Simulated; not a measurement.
## Au: the effect of functional

The system is Au.

```xyz
1
Lattice="-1.6349 1.6349 1.6349 1.6349 -1.6349 1.6349 1.6349 1.6349 -1.6349" Properties=species:S:1:pos:R:3 pbc="T T T"
Au    0.0000    0.0000    0.0000
```

This isn't the form of Au at room conditions, which is fcc.

The cell isn't the ideal one: volume scaled by 0.96.

Alike in all runs:

```yaml
Program: an electronic-structure code
Task: single point
Potentials_or_basis: all-electron LAPW, scalar-relativistic
Cutoff: 259 eV (chosen from the basis error)
Basis_error_allowed: 0.001 eV/atom
k_mesh: 11 × 11 × 11
Occupations: fermi-dirac, width 0.05 eV
Spin: no spin polarisation
```

Problem. One run gave: pressure -3.6 GPa. Which functional did it use?
A. r2SCAN
B. LDA
C. PBEsol

Solution. C.

| functional | pressure (GPa) |
| --- | --- |
| LDA | -8.0 |
| PBEsol | -3.6 |
| r2SCAN | 1.6 |

Wall time of the runs: LDA single point, 5.4 s; PBEsol single point, 6.5 s; r2SCAN single point, 9.7 s. They ran on one thread of Arm Neoverse V2. This isn't a like-for-like benchmark. The hosts were shared with other jobs. The program was a development build.
